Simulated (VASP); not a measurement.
# FeBiO3 (R3c) in VASP: notebook

One crystal, FeBiO3, is run at these levels: PBEsol+U; tasks: electric field gradients, relaxation of cell and atoms.

Program: VASP 6.6.1. These are calculated values, not measurements. Logs are shortened: lines on timing, memory, paths and dates and some standing lists are left out, and cuts for length are marked.

## 1. Starting point

It takes space group R3c (No. 161, trigonal). Conventional cell: a = 5.588 Å, b = 5.588 Å, c = 13.867 Å, α = 90.00°, β = 90.00°, γ = 120.00°. Fe (site symmetry 3) is surrounded by 6 O at 1.96 to 2.12 Å. Bi (site symmetry 3) is surrounded by 6 O at 2.31 to 2.46 Å. O (site symmetry 1) is surrounded by 2 Fe at 1.96 to 2.12 Å.

## 2. Electric field gradients, PBEsol+U, collinear spin, ferromagnetic start

INCAR reads:

```
ALGO = Fast ; EDIFF = 1E-7
ENCUT = 600 ; GGA = PS
ISIF = 2 ; ISMEAR = -1
ISPIN = 2 ; LASPH = True
LCHARG = False ; LDAU = True
LDAUJ = 0 0 0 ; LDAUL = 2 -1 -1
LDAUPRINT = 1 ; LDAUTYPE = 2
LDAUU = 4 0 0 ; LEFG = True
LMAXMIX = 4 ; LORBIT = 11
LREAL = False ; LWAVE = False
MAGMOM = 5 5 0 0 0 0 0 0 0 0 ; NELM = 150
PREC = Accurate ; SIGMA = 0.02
```

KPOINTS reads:

```
k-points
0
Gamma
  5 5 5
```

POSCAR reads:

```
FeBiO3                                  
1.0
    2.7938000000      1.6130011821      4.6223333333
   -2.7938000000      1.6130011821      4.6223333333
    0.0000000000     -3.2260023641      4.6223333333
  Fe              Bi              O             
     2     2     6
Direct
     0.2226612629931338    0.2226612629931338    0.2226612629931338
     0.7226612629931339    0.7226612629931339    0.7226612629931339
     0.9992419229352086    0.9992419229352086    0.9992419229352086
     0.4992419229352086    0.4992419229352086    0.4992419229352086
     0.3888721486404665    0.5368673614407727    0.9364573039904247
     0.9364573039904247    0.3888721486404665    0.5368673614407727
     0.5368673614407727    0.9364573039904247    0.3888721486404665
     0.4364573039904249    0.0368673614407727    0.8888721486404666
     0.0368673614407727    0.8888721486404666    0.4364573039904249
     0.8888721486404666    0.4364573039904249    0.0368673614407727
```

Potentials or basis: VASP PAW PBE potentials, release 64 (Fe_sv, Bi_d, O).

On the command line:

```console
> cat potpaw_PBE.64/Fe_sv/POTCAR potpaw_PBE.64/Bi_d/POTCAR potpaw_PBE.64/O/POTCAR > POTCAR
> mpirun -np 1 vasp_std > vasp.out
```

OUTCAR:

```text
EDIFF = 1E-7
   ENCUT = 600
   GGA = PS
   ISIF = 2
   ISMEAR = -1
   ISPIN = 2
   LASPH = True
   LORBIT = 11
   LREAL = False
   NELM = 150
   PREC = Accurate

 ion  position               nearest neighbor table
   1  0.223  0.223  0.223-   6 1.96   7 1.96   5 1.96   8 2.12  10 2.12   9 2.12   3 3.10
   2  0.723  0.723  0.723-  10 1.96   8 1.96   9 1.96   7 2.12   6 2.12   5 2.12   4 3.10
   3  0.999  0.999  0.999-   9 2.31  10 2.31   8 2.31   5 2.46   6 2.46   7 2.46   1 3.10
   4  0.499  0.499  0.499-   5 2.31   6 2.31   7 2.31   9 2.46  10 2.46   8 2.46   2 3.10
   5  0.389  0.537  0.936-   1 1.96   2 2.12   4 2.31   3 2.46
   6  0.936  0.389  0.537-   1 1.96   2 2.12   4 2.31   3 2.46
   7  0.537  0.936  0.389-   1 1.96   2 2.12   4 2.31   3 2.46
   8  0.436  0.037  0.889-   2 1.96   1 2.12   3 2.31   4 2.46
   9  0.037  0.889  0.436-   2 1.96   1 2.12   3 2.31   4 2.46
  10  0.889  0.436  0.037-   2 1.96   1 2.12   3 2.31   4 2.46

  LATTYP: Found a trigonal (rhomboedric) cell.
 ALAT       =     5.6367594146
 COS(alpha) =     0.5086831894

  Lattice vectors:

 A1 = (   2.7938000000,   1.6130011821,   4.6223333333)
 A2 = (  -2.7938000000,   1.6130011821,   4.6223333333)
 A3 = (   0.0000000000,  -3.2260023641,   4.6223333333)

Analysis of symmetry for initial positions (statically):
=====================================================================
 Subroutine PRICEL returns:
 Original cell was already a primitive cell.

 Routine SETGRP: Setting up the symmetry group for a
 trigonal (rhombohedral) supercell.

 Subroutine GETGRP returns: Found  6 space group operations
 (whereof  3 operations were pure point group operations)
 out of a pool of 12 trial point group operations.

The static configuration has the point symmetry C_3 .
 The point group associated with its full space group is C_3v.

Analysis of symmetry for dynamics (positions and initial velocities):
=====================================================================
 Subroutine PRICEL returns:
 Original cell was already a primitive cell.

 Routine SETGRP: Setting up the symmetry group for a
 trigonal (rhombohedral) supercell.

 Subroutine GETGRP returns: Found  6 space group operations
 (whereof  3 operations were pure point group operations)
 out of a pool of 12 trial point group operations.

The dynamic configuration has the point symmetry C_3 .
 The point group associated with its full space group is C_3v.

Analysis of structural, dynamic, and magnetic symmetry:
=====================================================================
 Subroutine PRICEL returns:
 Original cell was already a primitive cell.

 Routine SETGRP: Setting up the symmetry group for a
 trigonal (rhombohedral) supercell.

 Subroutine GETGRP returns: Found  6 space group operations
 (whereof  3 operations were pure point group operations)
 out of a pool of 12 trial point group operations.

The overall configuration has the point symmetry C_3 .
 The point group associated with its full space group is C_3v.

 Subroutine INISYM returns: Found  6 space group operations
 (whereof  3 operations are pure point group operations),
 and found     1 'primitive' translations

----------------------------------------------------------------------------------------

                                     Primitive cell

  volume of cell :     124.9806

  direct lattice vectors                    reciprocal lattice vectors
     2.793800000  1.613001182  4.622333333     0.178967714  0.103327058  0.072113651
    -2.793800000  1.613001182  4.622333333    -0.178967714  0.103327058  0.072113651
     0.000000000 -3.226002364  4.622333333     0.000000000 -0.206654116  0.072113651

  length of vectors
     5.636759415  5.636759415  5.636759415     0.218875084  0.218875084  0.218875084

  position of ions in fractional coordinates (direct lattice)
[... 216 lines left out ...]
 Fermi energy:         7.7079018045

 spin component 1

 k-point     1 :       0.0000    0.0000    0.0000
  band No.  band energies     occupation
      1     -84.0120      1.00000
      2     -84.0119      1.00000
      3     -50.1463      1.00000
      4     -50.1448      1.00000
      5     -50.0815      1.00000
      6     -50.0815      1.00000
[... 1205 lines left out ...]
     60      12.5249      0.00000
     61      16.1232      0.00000
 Fermi energy:         7.7079018045

 spin component 2

 k-point     1 :       0.0000    0.0000    0.0000
  band No.  band energies     occupation
      1     -79.0166      1.00000
      2     -79.0165      1.00000
      3     -45.2585      1.00000
      4     -45.2564      1.00000
      5     -45.2044      1.00000
      6     -45.2044      1.00000
[... 1205 lines left out ...]
     60      12.6980      0.00000
     61      17.2176      0.00000
 [bands above 61 left out]

------------------------ aborting loop because EDIFF is reached ----------------------------------------

  FORCE on cell =-STRESS in cart. coord.  units (eV):
  Direction    XX          YY          ZZ          XY          YZ          ZX
  --------------------------------------------------------------------------------------
  -------------------------------------------------------------------------------------
  Total       -1.2121381     -1.2121381     -0.7387559      0.0000000     -0.0000000      0.0000000
  in kB      -15.5388967    -15.5388967     -9.4704153      0.0000000     -0.0000000      0.0000000
  external PRESSURE =     -13.5160695 kB  Pullay stress =       0.0000000 kB

 VOLUME and BASIS-vectors are now :
 -----------------------------------------------------------------------------
  energy-cutoff  :      600.00
  volume of cell :      124.98
      direct lattice vectors                 reciprocal lattice vectors
     2.793800000  1.613001182  4.622333333     0.178967714  0.103327058  0.072113651
    -2.793800000  1.613001182  4.622333333    -0.178967714  0.103327058  0.072113651
     0.000000000 -3.226002364  4.622333333     0.000000000 -0.206654116  0.072113651

 POSITION                                       TOTAL-FORCE (eV/Angst)
 -----------------------------------------------------------------------------------
      0.00000      0.00000      3.08764         0.000000      0.000000      0.042502
      0.00000      0.00000     10.02114         0.000000      0.000000      0.042502
      0.00000      0.00000     13.85649         0.000000     -0.000000     -0.011834
      0.00000      0.00000      6.92299         0.000000     -0.000000     -0.011834
     -0.41347     -1.52779      8.60769        -0.029062      0.031452     -0.010223
      1.52984      0.40582      8.60769        -0.012707     -0.040894     -0.010223
     -1.11637      1.12197      8.60769         0.041769      0.009442     -0.010223
      1.11637     -2.10403      6.29653        -0.041769      0.009442     -0.010223
     -2.38033      0.08521      6.29653         0.029062      0.031452     -0.010223
      1.26396      2.01882      6.29653         0.012707     -0.040894     -0.010223
 -----------------------------------------------------------------------------------
    total drift:                                0.000000      0.000000      0.001762

  FREE ENERGIE OF THE ION-ELECTRON SYSTEM (eV)
  ---------------------------------------------------
  free  energy   TOTEN  =       -66.1799857176 eV

  energy  without entropy=      -66.1799857176  energy(sigma->0) =      -66.17998572

 Electric field gradients (V/A^2)
---------------------------------------------------------------------
 ion       V_xx      V_yy      V_zz      V_xy      V_xz      V_yz
---------------------------------------------------------------------
   1     -12.181   -12.181    24.363     0.000     0.000    -0.000
   2     -12.181   -12.181    24.363    -0.000    -0.000    -0.000
   3      84.808    84.808  -169.616    -0.000    -0.000    -0.000
   4      84.808    84.808  -169.616     0.000     0.000    -0.000
   5     -17.202    12.977     4.225     5.505   -14.832    -8.273
   6      10.200   -14.424     4.225    10.315    14.581    -8.708
   7       0.665    -4.890     4.225   -15.820     0.251    16.981
   8       0.665    -4.890     4.225    15.820    -0.251    16.981
   9     -17.202    12.977     4.225    -5.505    14.832    -8.273
  10      10.200   -14.424     4.225   -10.315   -14.581    -8.708
---------------------------------------------------------------------

 Electric field gradients after diagonalization (V/A^2)
 (convention: |V_zz| > |V_xx| > |V_yy|)
----------------------------------------------------------------------
 ion       V_xx      V_yy      V_zz     asymmetry (V_yy - V_xx)/ V_zz
----------------------------------------------------------------------
   1     -12.181   -12.181    24.363       0.000
   2     -12.181   -12.181    24.363       0.000
   3      84.808    84.808  -169.616       0.000
   4      84.808    84.808  -169.616       0.000
   5      22.296     2.525   -24.821       0.797
   6      22.296     2.525   -24.821       0.797
   7      22.296     2.525   -24.821       0.797
   8      22.296     2.525   -24.821       0.797
   9      22.296     2.525   -24.821       0.797
  10      22.296     2.525   -24.821       0.797
----------------------------------------------------------------------

           NMR quadrupolar parameters

 Cq : quadrupolar parameter    Cq=e*Q*V_zz/h
 eta: asymmetry parameters     (V_yy - V_xx)/ V_zz
 Q  : nuclear electric quadrupole moment in mb (millibarn)
----------------------------------------------------------------------
 ion       Cq(MHz)       eta       Q (mb)
----------------------------------------------------------------------
   1       0.059       0.000       1.000
   2       0.059       0.000       1.000
   3      -0.410       0.000       1.000
   4      -0.410       0.000       1.000
   5      -0.060       0.797       1.000
   6      -0.060       0.797       1.000
   7      -0.060       0.797       1.000
   8      -0.060       0.797       1.000
   9      -0.060       0.797       1.000
  10      -0.060       0.797       1.000
----------------------------------------------------------------------

 total charge

# of ion       s       p       d       tot
------------------------------------------
    1        2.144   6.038   5.207  13.390
    2        2.144   6.038   5.207  13.390
    3        1.642   0.859  10.026  12.528
    4        1.642   0.859  10.026  12.528
    5        1.562   3.420   0.000   4.981
    6        1.562   3.420   0.000   4.981
    7        1.562   3.420   0.000   4.981
    8        1.562   3.420   0.000   4.981
    9        1.562   3.420   0.000   4.981
   10        1.562   3.420   0.000   4.981
--------------------------------------------------
tot         16.943  34.314  30.467  81.724

 magnetization (x)

# of ion       s       p       d       tot
------------------------------------------
    1        0.017   0.018   4.081   4.115
    2        0.017   0.018   4.081   4.115
    3        0.005   0.014   0.001   0.020
    4        0.005   0.014   0.001   0.020
    5        0.013   0.180   0.000   0.192
    6        0.013   0.180   0.000   0.192
    7        0.013   0.180   0.000   0.192
    8        0.013   0.180   0.000   0.192
    9        0.013   0.180   0.000   0.192
   10        0.013   0.180   0.000   0.192
--------------------------------------------------
tot          0.120   1.141   8.163   9.424
```

Wall time 42 min (1 thread of AMD EPYC 7R43 (Zen 3), shared host); peak memory 0.54 GiB.

What came out:

| Item | Value |
| --- | --- |
| Free energy | -66.1800 eV |
| Pressure | -1.4 GPa |
| Largest force | 0.044 eV/Å |
| Band gap on the k mesh | 1.26 eV, direct |
| Net moment | 10.00 μB per cell |
| Site moments | Fe +4.12; Bi +0.02; O +0.19 μB |
| Valence electrons inside the program's atomic spheres | Fe 13.39; Bi 12.53; O 4.98 |

Forces in eV/Å, atoms in the order of the input:
```
Fe   0.000  0.000  0.043
Fe   0.000  0.000  0.043
Bi   0.000  0.000 -0.012
Bi   0.000  0.000 -0.012
O   -0.029  0.031 -0.010
O   -0.013 -0.041 -0.010
O    0.042  0.009 -0.010
O   -0.042  0.009 -0.010
O    0.029  0.031 -0.010
O    0.013 -0.041 -0.010
```

Stress tensor (GPa, compression positive):
```
-1.55  0.00  0.00
 0.00 -1.55  0.00
 0.00  0.00 -0.95
```

Levels at points of the mesh, in eV from the valence-band top:
Spin up:
| k point | band 52 | band 53 | band 54 | band 55 | band 56 | band 57 |
| --- | --- | --- | --- | --- | --- | --- |
| (0.00, 0.00, 0.00) | -1.23 | 0.00 | 0.00 | 4.76 | 4.76 | 5.30 |
Spin down:
| k point | band 42 | band 43 | band 44 | band 45 | band 46 | band 47 |
| --- | --- | --- | --- | --- | --- | --- |
| (0.00, 0.00, 0.00) | -1.30 | -1.18 | -1.03 | 1.26 | 1.26 | 1.54 |

Electric field gradients, principal values (V/Å²):
```
atom      Vxx      Vyy       Vzz
1 Fe  -12.181  -12.181    24.363
2 Fe  -12.181  -12.181    24.363
3 Bi   84.808   84.808  -169.616
4 Bi   84.808   84.808  -169.616
 5 O    2.525   22.296   -24.821
 6 O    2.525   22.296   -24.821
 7 O    2.525   22.296   -24.821
 8 O    2.525   22.296   -24.821
 9 O    2.525   22.296   -24.821
10 O    2.525   22.296   -24.821
```

Eigenvalues of the final occupation matrices:
```csv
site,spin,trace,eigenvalues
site 1 d,1,4.66,0.92 0.92 0.92 0.95 0.95
site 1 d,2,0.57,0.07 0.07 0.07 0.18 0.18
site 2 d,1,4.66,0.92 0.92 0.92 0.95 0.95
site 2 d,2,0.57,0.07 0.07 0.07 0.18 0.18
```

Caveat: the PAW data sets were made with another functional, which shifts forces and pressure a little; spin-orbit coupling is left out, which as a rule narrows the gap of such compounds by several tenths of an eV; an odd mesh through Γ misses points on the zone boundary, where band edges often lie; only a ferromagnetic start was run, and an antiferromagnetic order may lie lower in energy. The state reached can hang on the start; a lower one may exist.

## 3. Relaxation of cell and atoms, PBEsol+U, collinear spin, ferromagnetic start

INCAR reads:

```
PREC = Accurate
ENCUT = 600
EDIFF = 1E-7
ISMEAR = -1
SIGMA = 0.02
LREAL = False
LASPH = True
NELM = 150
ALGO = Fast
ISIF = 3
LWAVE = False
LCHARG = False
ISPIN = 2
MAGMOM = 5 5 0 0 0 0 0 0 0 0
LORBIT = 11
LMAXMIX = 4
LDAU = True
LDAUTYPE = 2
LDAUL = 2 -1 -1
LDAUU = 4 0 0
LDAUJ = 0 0 0
LDAUPRINT = 1
GGA = PS
IBRION = 2
NSW = 80
EDIFFG = -0.01
LEFG = True
```

KPOINTS reads:

```
regular mesh
0
Gamma
  5 5 5
```

POSCAR is that of step 2.

Potentials or basis: VASP PAW PBE potentials, release 64 (Fe, Bi_d, O).

On the command line:

```console
> cat potpaw_PBE.64/Fe/POTCAR potpaw_PBE.64/Bi_d/POTCAR potpaw_PBE.64/O/POTCAR > POTCAR
> mpirun -np 1 vasp_std > vasp.out
```

Run time: 1.5 h. Hardware: 1 thread of AMD EPYC 7R43 (Zen 3), shared host; peak memory 0.58 GiB.

It converged, with:

- Free energy: -66.5474 eV
- Relaxed volume: 12.30 Å³/atom
- Relaxed cell: a = 5.607 Å, b = 5.607 Å, c = 5.607 Å, α = 59.43°, β = 59.43°, γ = 59.43°
- Space group after relaxing (to 0.05 Å): R3c (No. 161)
- Energy gained by relaxing: 1.2 meV/atom
- Ionic steps: 13
- Pressure after relaxing: 0.0 GPa
- Largest force after relaxing: 0.007 eV/Å
- Band gap on the k mesh: 1.33 eV, indirect (least direct gap 1.36 eV)
- Net moment: 10.00 μB per cell
- Site moments: Fe +4.30; Bi +0.02; O +0.19 μB
- Valence electrons inside the program's atomic spheres: Fe 6.77; Bi 12.53; O 4.98

Forces in eV/Å, atoms in the order of the input:
```
Fe   0.000  0.000  0.001
Fe   0.000  0.000  0.001
Bi   0.000  0.000 -0.004
Bi   0.000  0.000 -0.004
O   -0.006  0.004  0.001
O    0.000 -0.007  0.001
O    0.006  0.004  0.001
O   -0.006  0.004  0.001
O    0.006  0.004  0.001
O    0.000 -0.007  0.001
```

The path:
| step | energy change (eV) | largest force (eV/Å) | pressure (GPa) | volume (Å³) |
| --- | --- | --- | --- | --- |
| 1 | 0.0000 | 0.0101 | -1.89 | 124.98 |
| 2 | -0.0019 | 0.2189 | 1.81 | 122.33 |
| 3 | -0.0088 | 0.1175 | 0.03 | 123.56 |
| 4 | -0.0103 | 0.0669 | 0.00 | 123.45 |
| 5 | -0.0108 | 0.0317 | -0.02 | 123.37 |
| 6 | -0.0104 | 0.0467 | -0.06 | 123.20 |
| 7 | -0.0109 | 0.0341 | -0.03 | 123.32 |
| 8 | -0.0114 | 0.0108 | -0.05 | 123.23 |
| 9 | -0.0116 | 0.0248 | -0.07 | 123.10 |
| 10 | -0.0116 | 0.0176 | -0.06 | 123.13 |
| 11 | -0.0117 | 0.0115 | 0.08 | 123.00 |
| 12 | -0.0117 | 0.0117 | 0.08 | 123.00 |
| 13 | -0.0117 | 0.0072 | 0.04 | 123.01 |

Final structure:
```yaml
crystal:
  lattice:
    - [2.77916, 1.60455, 4.59768]
    - [-2.77916, 1.60455, 4.59768]
    - [0.00000, -3.20910, 4.59768]
  atoms:
    - { symbol: Fe, position: [0.22244, 0.22244, 0.22244] }
    - { symbol: Fe, position: [0.72244, 0.72244, 0.72244] }
    - { symbol: Bi, position: [0.99788, 0.99788, 0.99788] }
    - { symbol: Bi, position: [0.49788, 0.49788, 0.49788] }
    - { symbol: O, position: [0.38917, 0.53736, 0.93725] }
    - { symbol: O, position: [0.93725, 0.38917, 0.53736] }
    - { symbol: O, position: [0.53736, 0.93725, 0.38917] }
    - { symbol: O, position: [0.43725, 0.03736, 0.88917] }
    - { symbol: O, position: [0.03736, 0.88917, 0.43725] }
    - { symbol: O, position: [0.88917, 0.43725, 0.03736] }
```

Levels at points of the mesh, in eV from the valence-band top:
Spin up:
```
           k point  band 43  band 44  band 45  band 46  band 47  band 48  band 49  band 50
(0.00, 0.00, 0.00)    -1.20    -1.08     0.00     0.00     5.03     5.03     5.54     5.71
```
Spin down:
```csv
k point,band 34,band 35,band 36,band 37,band 38,band 39
"(0.00, 0.00, 0.00)",-1.15,-1.03,-0.87,1.36,1.36,1.63
```

Electric field gradients, principal values (V/Å²):
```
atom      Vxx      Vyy       Vzz
1 Fe  -12.461  -12.461    24.922
2 Fe  -12.461  -12.461    24.922
3 Bi   72.814   72.814  -145.627
4 Bi   72.814   72.814  -145.627
 5 O    4.595   19.725   -24.320
 6 O    4.595   19.725   -24.320
 7 O    4.595   19.725   -24.320
 8 O    4.595   19.725   -24.320
 9 O    4.595   19.725   -24.320
10 O    4.595   19.725   -24.320
```

Eigenvalues of the final occupation matrices:
```csv
site,spin,trace,eigenvalues
site 1 d,1,5.05,0.98 0.98 0.98 1.05 1.05
site 1 d,2,0.81,0.09 0.10 0.10 0.26 0.26
site 2 d,1,5.05,0.98 0.98 0.98 1.05 1.05
site 2 d,2,0.81,0.09 0.10 0.10 0.26 0.26
```

Caveat: the PAW data sets were made with another functional, which shifts forces and pressure a little; spin-orbit coupling is left out, which as a rule narrows the gap of such compounds by several tenths of an eV; an odd mesh through Γ misses points on the zone boundary, where band edges often lie; only a ferromagnetic start was run, and an antiferromagnetic order may lie lower in energy.
